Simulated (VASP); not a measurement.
# MnAu: equation of state with PBE

The system is MnAu.

```
Au Mn
1.0
     3.20776    0.00000    0.00000
     0.00000    3.20776    0.00000
     0.00000    0.00000    3.20776
Au Mn
1 1
Direct
  0.00000 0.00000 0.00000
  0.50000 0.50000 0.50000
```

The cell comes from a database or a generator and needn't be the stable form of this composition.

```
Program                : VASP 6.6.1
Task                   : equation of state
Functional             : PBE
Potentials or basis    : VASP PAW PBE potentials, release 64 (Au, Mn_pv)
Cutoff                 : 520 eV
k mesh                 : 8 × 8 × 8
Occupations            : fermi-dirac, width 0.05 eV
Spin                   : collinear spin, ferromagnetic start
Starting moments       : [0.0, 4.0] μB
Further INCAR settings : ALGO = Normal; EDIFF = 1e-07; NBANDS = 23
```

| Property | Result |
| --- | --- |
| Equilibrium volume | 16.60 Å³/atom |
| Bulk modulus | 107 GPa |
| Pressure derivative of the bulk modulus | 4.7 (rough: it moves with the points fitted) |

Energy against volume, from the lowest point:
```csv
volume (Å³/atom),energy (meV/atom)
15.513,26.72
15.843,12.25
16.173,3.60
16.503,0.00
16.834,0.89
17.164,5.82
17.494,14.47
```

All runs of the series together: 3.2 min on 1 thread of Intel(R) Xeon(R) Platinum 8488C (Sapphire Rapids) (shared host).

Spin-orbit coupling is left out, which matters for the levels of Au.
